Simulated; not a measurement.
# SnSb (Stistaite) (R-3m): further runs

Aim: see how the results for SnSb (Stistaite) move with the level of theory and the settings. Levels: PBE, PBEsol. Tasks: elastic constants, phonons.

Everything below comes from runs of the program. Logs are shortened: lines on timing, memory, paths and dates and some standing lists are left out, and cuts for length are marked.

### Step 1. The structure

It takes space group R-3m (No. 166, trigonal). The conventional cell has a = 4.307 Å, b = 4.307 Å, c = 10.721 Å, α = 90.00°, β = 90.00°, γ = 120.00°. Around Sb (site symmetry -3m) lie 6 Sn at 3.06 Å. Sn (site symmetry -3m) has 6 Sb at 3.06 Å as nearest neighbours.

### Step 2. Elastic constants, PBE

input.yaml

```yaml
crystal:
  lattice:
    - [2.1534146819, 1.2432745463, 3.5737473948]
    - [-2.1534146819, 1.2432745463, 3.5737473948]
    - [0.0, -2.4865490925, 3.5737473948]
  atoms:
    - { symbol: Sb, position: [0.5, 0.5, 0.5] }
    - { symbol: Sn, position: [0.0, 0.0, 0.0] }
hamiltonian:
  xc: pbe
  pseudopotentials: { kind: paw }
kpoints:
  mp_grid: { grid: [6, 6, 6] }
scf:
  occupations: { method: fermi_dirac, width: 0.05 }
output:
  forces: true
  stress: true
elastic:
  mode: relaxed_ion
  stencil: two_point
```

Potentials or basis: built-in PAW.

Launch:

```sh
> dft run input.yaml --threads 2 --pin off --max-ram 5632MiB --backend cpu --events-out ev --progress --plain --runs-dir out
```

What it wrote:

```text
Warning: RAYON_NUM_THREADS=2 ignored (pool sized by the plan → 2); use --threads N
Engine: dft, x86_64-unknown-linux-gnu
Pseudopotentials: kind: paw
Pseudopotential: Sb, paw, valence charge 15, recommended cutoff 420 eV (normal), Sb.paw
Pseudopotential: Sn, paw, valence charge 14, recommended cutoff 420 eV (normal), Sn.paw
Functional definition: PBE
  parameter kappa = 0.804
  parameter beta = 0.06672455060314922
  exchange = pbe_x(kappa = kappa, mu = beta*pi^2/3)
  correlation = pbe_c(beta = beta)
Crystal: 2 atoms, lattice volume = 57.408 Å³
Basis set: ecut = 420 eV, 1115 PW (Γ), exchange–correlation on 60×60×60 points (8 copies of the dense FFT grid, shifted against one another)
Bands: 19, of which v1, the nominal top of the filled ones, is band 15 counted from 1 (14 counted from 0)
Symmetry: 12 space group operations
Space group: R-3m (ITA 166), of the structure as read, at distance tolerance 3.9e-5 Å
k-points: 32 of 216
Non-local potential: Sb, projectors of the file, l = 0: 2, l = 1: 2, l = 2: 2, l = 3: 2
Non-local potential: Sn, projectors of the file, l = 0: 2, l = 1: 2, l = 2: 2, l = 3: 2
PAW form: soft (Blöchl's): semilocal exchange-correlation on the pseudo side does not see the compensation charge
PAW one-centre angular grid: Sb, 590 points (default); XC on 64 Gauss nodes
PAW one-centre angular grid: Sn, 590 points (default); XC on 64 Gauss nodes
Initial density: superposition of atomic densities (neutral atoms: chi_scale 0, normalization atom), corrected by the library's trained network
Initial wavefunctions: pseudopotential atomic-orbital guess
Functional: x = pbe(κ = 0.804, μ = 0.2195149727645171), c = pbe(β = 0.06672455060314922)
SCF iter   1: F=—  HF=-12508.689661 eV  |F-HF|=—  |Δ(HF+E_count)|=         —  Δρ=1.16e-3  dr2=9.22e-4  ethr=1.77e-3  ⟨swp⟩=6.5  Hψ=3215  notcnv=0
preconditioner: auto → Kerker (q_TF=auto, 2.435 Å⁻¹)  [metal: Δε(μ)=0.056 eV  Ē_g=17.637 eV  σ=0.050 eV  W_gap=0.27  n_scr=14 (ndim 8)  ℏωp=21.4 eV  f_vac=0.000  D(μ)=1.18/eV (n_scr^D=8)]
SCF iter   2: F=—  HF=-12508.688431 eV  |F-HF|=—  |Δ(HF+E_count)|=   1.23e-3  Δρ=7.05e-4  dr2=5.28e-4  ethr=3.18e-6  ⟨swp⟩=2.1  Hψ=1328  notcnv=0
SCF iter   3: F=—  HF=-12508.688333 eV  |F-HF|=—  |Δ(HF+E_count)|=   9.82e-5  Δρ=3.16e-4  dr2=7.50e-5  ethr=1.82e-6  ⟨swp⟩=2.9  Hψ=1071  notcnv=0
SCF iter   4: F=—  HF=-12508.688325 eV  |F-HF|=—  |Δ(HF+E_count)|=   7.74e-6  Δρ=1.57e-4  dr2=8.76e-6  ethr=2.59e-7  ⟨swp⟩=2.0  Hψ=743  notcnv=0
SCF iter   5: F=—  HF=-12508.688320 eV  |F-HF|=—  |Δ(HF+E_count)|=   5.20e-6  Δρ=3.39e-5  dr2=7.05e-7  ethr=3.02e-8  ⟨swp⟩=2.0  Hψ=1069  notcnv=0
SCF iter   6: F=—  HF=-12508.688319 eV  |F-HF|=—  |Δ(HF+E_count)|=   1.12e-6  Δρ=1.40e-5  dr2=9.31e-8  ethr=2.43e-9  ⟨swp⟩=2.0  Hψ=1042  notcnv=0
SCF iter   7: F=—  HF=-12508.688319 eV  |F-HF|=—  |Δ(HF+E_count)|=   1.33e-8  Δρ=8.81e-6  dr2=2.90e-8  ethr=3.21e-10  ⟨swp⟩=2.0  Hψ=901  notcnv=0
SCF iter   8: F=—  HF=-12508.688319 eV  |F-HF|=—  |Δ(HF+E_count)|=   9.40e-9  Δρ=2.39e-6  dr2=2.30e-9  ethr=9.99e-11  ⟨swp⟩=2.0  Hψ=1069  notcnv=0
SCF iter   9: F=—  HF=-12508.688319 eV  |F-HF|=—  |Δ(HF+E_count)|=  9.71e-10  Δρ=2.94e-7  dr2=3.80e-11  ethr=7.95e-12  ⟨swp⟩=2.0  Hψ=1069  notcnv=0
SCF iter  10: F=—  HF=-12508.688319 eV  |F-HF|=—  |Δ(HF+E_count)|=  2.18e-11  Δρ=2.09e-8  dr2=2.43e-13  ethr=1.31e-13 (applied; sched 1.00e-12)  ⟨swp⟩=2.0  Hψ=1071  notcnv=0
SCF iter  11: F=-12508.688319 eV  HF=-12508.688319 eV  |F-HF|=0.00e0  |Δ(HF+E_count)|=    0.00e0  Δρ=3.24e-9  dr2=5.32e-15  ethr=1.00e-12  ⟨swp⟩=4.8  Hψ=2033  notcnv=0
SCF 1 converged in 11 iterations: F = -12508.688319 eV  dr2 = 5.32e-15
Crystal: 2 atoms, lattice volume = 57.293 Å³
Basis set: ecut = 420 eV, 1111 PW (Γ), exchange–correlation on 60×60×60 points (8 copies of the dense FFT grid, shifted against one another)
Symmetry: 4 space group operations
k-points: 68 of 216
Initial density: handed on by an earlier stage of this run
Initial wavefunctions: those handed on with the density
iter 1 solved again at ethr=2.23e-8 eV; its pass at ethr=3.10e-3 eV (dr2=6.46e-6 eV) is discarded
SCF iter   1: F=—  HF=-12508.686920 eV  |F-HF|=—  |Δ(HF+E_count)|=         —  Δρ=5.94e-5  dr2=1.65e-6  ethr=2.23e-8  ⟨swp⟩=3.0  Hψ=8543  notcnv=0  defer=4
preconditioner: auto → Kerker (q_TF=auto, 2.436 Å⁻¹)  [metal: Δε(μ)=0.042 eV  Ē_g=17.647 eV  σ=0.050 eV  W_gap=0.20  n_scr=14 (ndim 8)  ℏωp=21.4 eV  f_vac=0.000  D(μ)=1.18/eV (n_scr^D=8)]
SCF iter   2: F=—  HF=-12508.686922 eV  |F-HF|=—  |Δ(HF+E_count)|=   2.69e-6  Δρ=3.95e-5  dr2=8.11e-7  ethr=5.70e-9  ⟨swp⟩=1.0  Hψ=1288  notcnv=0  defer=4
SCF iter   3: F=—  HF=-12508.686923 eV  |F-HF|=—  |Δ(HF+E_count)|=   2.11e-7  Δρ=5.91e-6  dr2=3.18e-8  ethr=2.80e-9  ⟨swp⟩=1.7  Hψ=1366  notcnv=0  defer=4
SCF iter   4: F=—  HF=-12508.686923 eV  |F-HF|=—  |Δ(HF+E_count)|=   1.72e-8  Δρ=1.81e-6  dr2=2.80e-9  ethr=1.10e-10  ⟨swp⟩=2.0  Hψ=1595  notcnv=0  defer=4
SCF iter   5: F=—  HF=-12508.686923 eV  |F-HF|=—  |Δ(HF+E_count)|=   1.58e-9  Δρ=5.11e-7  dr2=1.69e-10  ethr=9.64e-12  ⟨swp⟩=2.0  Hψ=2275  notcnv=0  defer=4
SCF iter   6: F=—  HF=-12508.686923 eV  |F-HF|=—  |Δ(HF+E_count)|=  1.42e-10  Δρ=8.97e-8  dr2=5.01e-12  ethr=5.81e-13 (applied; sched 1.00e-12)  ⟨swp⟩=2.6  Hψ=2283  notcnv=0  defer=4
SCF iter   7: F=—  HF=-12508.686923 eV  |F-HF|=—  |Δ(HF+E_count)|=  1.09e-11  Δρ=2.51e-8  dr2=5.00e-13  ethr=1.73e-14 (applied; sched 1.00e-12)  ⟨swp⟩=2.0  Hψ=2276  notcnv=0  defer=4
SCF iter   8: F=-12508.686923 eV  HF=-12508.686923 eV  |F-HF|=7.28e-12  |Δ(HF+E_count)|=  3.64e-12  Δρ=8.36e-9  dr2=5.25e-14  ethr=1.00e-12  ⟨swp⟩=4.9  Hψ=4315  notcnv=0
SCF 2 converged in 8 iterations: F = -12508.686923 eV  dr2 = 5.25e-14
Crystal: 2 atoms, lattice volume = 57.522 Å³
Basis set: ecut = 420 eV, 1119 PW (Γ), exchange–correlation on 60×60×60 points (8 copies of the dense FFT grid, shifted against one another)
iter 1 solved again at ethr=7.99e-12 eV; its pass at ethr=3.10e-3 eV (dr2=2.32e-9 eV) is discarded
SCF iter   1: F=—  HF=-12508.689563 eV  |F-HF|=—  |Δ(HF+E_count)|=         —  Δρ=1.92e-6  dr2=2.35e-9  ethr=7.99e-12  ⟨swp⟩=3.0  Hψ=7990  notcnv=0  defer=4
preconditioner: auto → Kerker (q_TF=auto, 2.434 Å⁻¹)  [metal: Δε(μ)=0.040 eV  Ē_g=17.630 eV  σ=0.050 eV  W_gap=0.19  n_scr=14 (ndim 8)  ℏωp=21.3 eV  f_vac=0.000  D(μ)=1.20/eV (n_scr^D=8)]
SCF iter   2: F=—  HF=-12508.689564 eV  |F-HF|=—  |Δ(HF+E_count)|=   1.16e-6  Δρ=1.15e-6  dr2=1.03e-9  ethr=7.99e-12  ⟨swp⟩=1.0  Hψ=1288  notcnv=0  defer=4
[... 28 lines left out ...]
SCF iter   3: F=—  HF=-12508.688286 eV  |F-HF|=—  |Δ(HF+E_count)|=   1.01e-7  Δρ=2.58e-6  dr2=3.68e-9  ethr=2.02e-9  ⟨swp⟩=2.0  Hψ=1578  notcnv=0  defer=4
SCF iter   4: F=—  HF=-12508.688286 eV  |F-HF|=—  |Δ(HF+E_count)|=   3.45e-9  Δρ=8.48e-7  dr2=5.54e-10  ethr=1.27e-11  ⟨swp⟩=2.1  Hψ=1935  notcnv=0  defer=4
SCF iter   5: F=—  HF=-12508.688286 eV  |F-HF|=—  |Δ(HF+E_count)|=  1.96e-10  Δρ=1.85e-7  dr2=2.60e-11  ethr=1.91e-12  ⟨swp⟩=2.0  Hψ=1586  notcnv=0  defer=4
SCF iter   6: F=—  HF=-12508.688286 eV  |F-HF|=—  |Δ(HF+E_count)|=  3.64e-12  Δρ=6.04e-8  dr2=1.61e-12  ethr=8.96e-14 (applied; sched 1.00e-12)  ⟨swp⟩=2.9  Hψ=2289  notcnv=0  defer=4
SCF iter   7: F=—  HF=-12508.688286 eV  |F-HF|=—  |Δ(HF+E_count)|=  1.82e-12  Δρ=1.75e-8  dr2=1.44e-13  ethr=5.55e-15 (applied; sched 1.00e-12)  ⟨swp⟩=2.0  Hψ=2275  notcnv=0  defer=4
SCF iter   8: F=-12508.688286 eV  HF=-12508.688286 eV  |F-HF|=0.00e0  |Δ(HF+E_count)|=  5.46e-12  Δρ=3.48e-9  dr2=9.34e-15  ethr=1.00e-12  ⟨swp⟩=4.3  Hψ=3874  notcnv=0
SCF 6 converged in 8 iterations: F = -12508.688286 eV  dr2 = 9.34e-15
iter 1 solved again at ethr=3.09e-12 eV; its pass at ethr=3.10e-3 eV (dr2=8.96e-10 eV) is discarded
SCF iter   1: F=—  HF=-12508.688285 eV  |F-HF|=—  |Δ(HF+E_count)|=         —  Δρ=1.35e-6  dr2=9.09e-10  ethr=3.09e-12  ⟨swp⟩=2.7  Hψ=7826  notcnv=0  defer=4
preconditioner: auto → Kerker (q_TF=auto, 2.435 Å⁻¹)  [metal: Δε(μ)=0.039 eV  Ē_g=17.638 eV  σ=0.050 eV  W_gap=0.19  n_scr=14 (ndim 8)  ℏωp=21.4 eV  f_vac=0.000  D(μ)=1.19/eV (n_scr^D=8)]
SCF iter   2: F=—  HF=-12508.688286 eV  |F-HF|=—  |Δ(HF+E_count)|=   1.18e-6  Δρ=8.14e-7  dr2=3.99e-10  ethr=3.09e-12  ⟨swp⟩=1.0  Hψ=1288  notcnv=0  defer=4
SCF iter   3: F=—  HF=-12508.688286 eV  |F-HF|=—  |Δ(HF+E_count)|=  5.82e-11  Δρ=1.09e-7  dr2=8.14e-12  ethr=1.37e-12  ⟨swp⟩=2.0  Hψ=1594  notcnv=0  defer=4
SCF iter   4: F=—  HF=-12508.688286 eV  |F-HF|=—  |Δ(HF+E_count)|=  5.46e-12  Δρ=4.85e-8  dr2=1.89e-12  ethr=2.81e-14 (applied; sched 1.00e-12)  ⟨swp⟩=2.2  Hψ=1690  notcnv=0  defer=4
SCF iter   5: F=-12508.688286 eV  HF=-12508.688286 eV  |F-HF|=5.46e-12  |Δ(HF+E_count)|=  5.46e-12  Δρ=1.16e-8  dr2=9.88e-14  ethr=1.00e-12  ⟨swp⟩=3.1  Hψ=5015  notcnv=0
SCF 7 converged in 5 iterations: F = -12508.688286 eV  dr2 = 9.88e-14
SCF converged after 11 iterations
Free energy (F): -12508.688319 eV
Harris-Foulkes:  -12508.688319 eV  (|F-HF|=0.00e0)
Internal energy: -12508.679241 eV  (E = F + TS)
E sigma→0 (E₀):  -12508.683780 eV
Entropy (-TS):   -0.009078 eV (-4.539 meV/atom)
Fermi energy:    9.973262 eV
--- Per-component energies (eV) ---
  E_band       = -252.179367
  E_kinetic    = 393.669518
  E_local      = -2450.388496  (includes V_loc(G=0)·N_el)
  E_nonlocal   = 330.231506
  E_hartree    = 1258.534583
  E_xc         = -521.061750
  E_vxc        = -192.403463  (∫ρ·V_xc dr)
  E_paw        = -8712.037639  (= ΣΔE_a)
  E_vpaw       = -850.357596  (= ΣTr[D̂ρ^β])
  E_aug_tail   = -0.000002  (compensation charges beyond the density's cutoff)
  E_ewald      = -2807.626961
  E_smearing   = -0.009078  (= −TS)
  E_closure    = 0.000000  (closes the sum)
  Σ components = -12508.688319   (vs F -12508.688319, Δ=0.00e0)
--- Forces (eV/Å), atoms counted from 1 ---
  atom   1  Sb    -0.00000000     0.00000000     0.00000000
  atom   2  Sn     0.00000000     0.00000000    -0.00000000
  max |Σ_I F_I| component: 3.85e-29 eV/Å
--- Stress (GPa, compression-positive) ---
        1.841302       0.000000      -0.000000
        0.000000       1.841302      -0.000000
       -0.000000      -0.000000       1.289857
  P = ⅓ Tr σ = 1.6575 GPa (16.575 kbar)
--- Band table (eV; the first three rows and the last of 32) ---
  k-point 0: bands = ["-18.7068", "-18.7068", "-18.6953", "-18.6953", "-18.6953", "-11.2976", "-11.2976", "-11.2880", "-11.2880", "-11.2876", "-1.6248", "7.7392", "9.1988", "9.3937", "9.3937", "14.6878", "14.6878", "14.7503", "15.4141"]
  k-point 1: bands = ["-18.7062", "-18.7061", "-18.6949", "-18.6944", "-18.6944", "-11.3009", "-11.3004", "-11.2878", "-11.2862", "-11.2856", "-1.3102", "5.9586", "9.2775", "9.4315", "10.4477", "13.4585", "13.4651", "13.7352", "15.5057"]
  k-point 2: bands = ["-18.7052", "-18.7049", "-18.6941", "-18.6925", "-18.6925", "-11.3080", "-11.3069", "-11.2874", "-11.2816", "-11.2812", "-0.3997", "3.5940", "9.5351", "9.6465", "11.0439", "11.8258", "11.8662", "12.4364", "17.0180"]
  k-point 31: bands = ["-18.7046", "-18.7046", "-18.6935", "-18.6918", "-18.6918", "-11.3111", "-11.3111", "-11.2864", "-11.2799", "-11.2799", "0.5309", "2.0046", "10.0101", "10.0101", "11.1245", "11.1245", "11.5043", "11.8683", "19.4563"]
--- Elastic constants: 3 strain directions × 2 members + reference (group order 12) ---
  dense FFT box of the reference and of every strained cell: 30×30×30
  strains applied: 11, 33, 23; error gains: componentwise 1.00 (the most a stress slope's error grows in a printed constant), spectral 1.41 (1 for all six strains in a standard setting)
  C = ∂σ_k/∂η_j (tension-positive GPa; Voigt order 11 22 33 23 13 12):
        97.585     32.920     47.238    -18.157      0.000      0.000
        32.920     97.585     47.238     18.157      0.000      0.000
        46.705     46.705     84.703     -0.000      0.000      0.000
       -18.158     18.158     -0.000     40.113      0.000      0.000
         0.000     -0.000      0.000     -0.000     40.113    -18.158
         0.000     -0.000      0.000     -0.000    -18.157     32.332
  reference stress σ⁰ (GPa):     -1.841     -1.841     -1.290      0.000      0.000     -0.000
  C* (energy form; C + prestress term) asymmetry max|C*_kj − C*_jk| = 1.792e-2 GPa — a small one proves nothing (zero by symmetry where the batch's group is 432, −43m or m−3m); a large one is finite-difference/SCF noise where every solve meets its electron count
  moduli (Voigt/Reuss/Hill, GPa): K = 59.29/59.29/59.29   G = 32.71/24.59/28.65   E = 74.03   ν = 0.292
  mechanically stable: yes (min eigenvalue of sym C = 17.65 GPa)
  strain η (Voigt 11):  stress-route row diagonal C_11 = 97.58 GPa, energy-path curvature d²(F+E_count+ΔE)/dδ²/Ω₀ = 97.57 GPa
         δ    σ_11 (GPa)             F (eV)   n_scf  n_hpsi   n_pw
    -2.000e-3      -2.0384      -12508.6869226       8   25301   1132   relax 0 steps, max|allowed force component| 0.00e0 eV/Å
     2.000e-3      -1.6481      -12508.6895637       5   19133   1133   relax 0 steps, max|allowed force component| 0.00e0 eV/Å
  strain η (Voigt 33):  stress-route row diagonal C_33 = 84.70 GPa, energy-path curvature d²(F+E_count+ΔE)/dδ²/Ω₀ = 84.81 GPa
         δ    σ_33 (GPa)             F (eV)   n_scf  n_hpsi   n_pw
    -2.000e-3      -1.4593      -12508.6873367       8   11439   1133   relax 0 steps, max|allowed force component| 1.70e-28 eV/Å
     2.000e-3      -1.1205      -12508.6891742       5    9053   1133   relax 0 steps, max|allowed force component| 1.31e-29 eV/Å
  strain η (Voigt 23):  stress-route row diagonal C_44 = 40.11 GPa, energy-path curvature d²(F+E_count+ΔE)/dδ²/Ω₀ = 40.88 GPa
         δ    σ_23 (GPa)             F (eV)   n_scf  n_hpsi   n_pw
    -2.000e-3      -0.0808      -12508.6882860       8   24755   1133   relax 0 steps, max|allowed force component| 1.10e-29 eV/Å
     2.000e-3       0.0797      -12508.6882865       5   18773   1133   relax 0 steps, max|allowed force component| 0.00e0 eV/Å
```

Run time: 14 s. Hardware: 2 threads of Intel Xeon at 2.70GHz, shared host; peak memory 0.43 GiB.

What came out:

```yaml
Free_energy: -12508.6883 eV
Pressure: 1.7 GPa
Band_gap_on_the_k_mesh: none (metal or under the smearing width)
Voigt_bulk_modulus: 59 GPa
```

Elastic tensor in Voigt notation (GPa, in the Cartesian axes of the cell as first typed):
```
 98  33  47 -18   0   0
 33  98  47  18   0   0
 47  47  85   0   0   0
-18  18   0  40   0   0
  0   0   0   0  40 -18
  0   0   0   0 -18  32
```

Caveat: elastic constants of metals need much finer meshes, so these are rough. The run has no spin-orbit coupling, so splittings on Sb are missing.

### Step 3. Phonons, PBEsol

Changes to input.yaml since step 2:

```diff
@@ -9,3 +9,3 @@
 hamiltonian:
-  xc: pbe
+  xc: pbesol
   pseudopotentials: { kind: paw }
@@ -15,7 +15,3 @@
   occupations: { method: fermi_dirac, width: 0.05 }
-output:
-  forces: true
-  stress: true
-elastic:
-  mode: relaxed_ion
-  stencil: two_point
+phonons:
+  method: dfpt
```

Potentials or basis: built-in PAW.

Launch:

```sh
> dft run input.yaml --threads 2 --pin off --max-ram 5632MiB --backend cpu --events-out ev --progress --plain --runs-dir out
```

What it wrote:

```text
Warning: RAYON_NUM_THREADS=2 ignored (pool sized by the plan → 2); use --threads N
[... 4 set-up lines as earlier in the session ...]
Functional definition: PBEsol
  exchange = pbesol_x
  correlation = pbesol_c
Crystal: 2 atoms, lattice volume = 57.408 Å³
Basis set: ecut = 420 eV, 1115 PW (Γ), exchange–correlation on 60×60×60 points (8 copies of the dense FFT grid, shifted against one another)
Bands: 19, of which v1, the nominal top of the filled ones, is band 15 counted from 1 (14 counted from 0)
[... 1 set-up line as earlier in the session ...]
k-points: 68 of 216 (irreducible under 2 space group operations, time reversal used)
[... 3 set-up lines as earlier in the session ...]
PAW frozen core: Sb, regenerated for the run's functional, and the local potential with it (the file was generated under x = pbe(κ = 0.804, μ = 0.2195149727645171), c = pbe(β = 0.06672455060314922))
PAW frozen core: Sn, regenerated for the run's functional, and the local potential with it (the file was generated under x = pbe(κ = 0.804, μ = 0.2195149727645171), c = pbe(β = 0.06672455060314922))
[... 2 set-up lines as earlier in the session ...]
[... 20 lines left out ...]
E sigma→0 (E₀):  -12357.906529 eV
Entropy (-TS):   -0.009003 eV (-4.502 meV/atom)
Fermi energy:    9.813992 eV
--- Per-component energies (eV) ---
  E_band       = -255.178456
  E_kinetic    = 394.360326
  E_local      = -2454.107060  (includes V_loc(G=0)·N_el)
  E_nonlocal   = 333.854925
  E_hartree    = 1256.737928
  E_xc         = -516.809953
  E_vxc        = -193.644073  (∫ρ·V_xc dr)
  E_paw        = -8564.927927  (= ΣΔE_a)
  E_vpaw       = -849.118587  (= ΣTr[D̂ρ^β])
  E_aug_tail   = -0.000002  (compensation charges beyond the density's cutoff)
  E_ewald      = -2807.626961
  E_core_change = 0.616697  (= ΣΔE_core)
  E_smearing   = -0.009003  (= −TS)
  E_closure    = 0.000000  (closes the sum)
  Σ components = -12357.911030   (vs F -12357.911030, Δ=0.00e0)
--- Band table (eV; the first three rows and the last of 68) ---
  k-point 0: bands = ["-18.7881", "-18.7881", "-18.7754", "-18.7754", "-18.7754", "-11.3653", "-11.3653", "-11.3541", "-11.3541", "-11.3539", "-1.7998", "7.5382", "9.0477", "9.2428", "9.2428", "14.5124", "14.5124", "14.5738", "15.2402"]
  k-point 1: bands = ["-18.7875", "-18.7874", "-18.7750", "-18.7745", "-18.7745", "-11.3687", "-11.3682", "-11.3539", "-11.3522", "-11.3519", "-1.4850", "5.7783", "9.1255", "9.2797", "10.2705", "13.2915", "13.2972", "13.5457", "15.2943"]
  k-point 2: bands = ["-18.7864", "-18.7862", "-18.7742", "-18.7726", "-18.7725", "-11.3758", "-11.3748", "-11.3536", "-11.3476", "-11.3474", "-0.5740", "3.4187", "9.3821", "9.4937", "10.8486", "11.6615", "11.7026", "12.2390", "16.7997"]
  k-point 67: bands = ["-18.7858", "-18.7858", "-18.7736", "-18.7719", "-18.7719", "-11.3788", "-11.3788", "-11.3527", "-11.3459", "-11.3459", "0.3575", "1.8291", "9.8588", "9.8588", "10.9599", "10.9599", "11.2954", "11.6760", "19.2275"]
--- Phonons (Γ-DFPT): 4 representative perturbations + reference, on 68 of 216 k-points (Σ response iterations 12) ---
  k mesh reduced under 2 symmetry operations, with k and −k counted as one. Each operation leaves every solved perturbation unchanged. A smaller set is not used because it would not reduce the number of displacements times k-points to solve
  ASR residual: 1.643e-4 → 0.000e0 eV/Å²; symmetrization residual: 4.497e-5 eV/Å²
  ASR residual per site (eV/Å²): 4.47e-5 1.64e-4
  Γ frequencies (cm⁻¹): 0.00 0.00 0.00 90.96 95.38 95.38
  non-analytic LO–TO correction: not included (Born effective charges unavailable; polar crystals: no LO–TO splitting at Γ)
```

Run time: 24 s. Hardware: 2 threads of Intel Xeon at 2.70GHz, shared host; peak memory 0.58 GiB.

Results:

```
Free energy                   : -12357.9110 eV
Band gap on the k mesh        : none (metal or under the smearing width)
Highest phonon frequency at Γ : 95 cm⁻¹
```

Phonon frequencies in cm⁻¹ (negative: imaginary):
| q point | frequencies |
| --- | --- |
| (0.000, 0.000, 0.000) | 0 0 0 91 95 95 |

Caveat: the PAW data sets come from PBE, with cores solved anew for the run's functional, which leaves a small shift of forces and pressure.
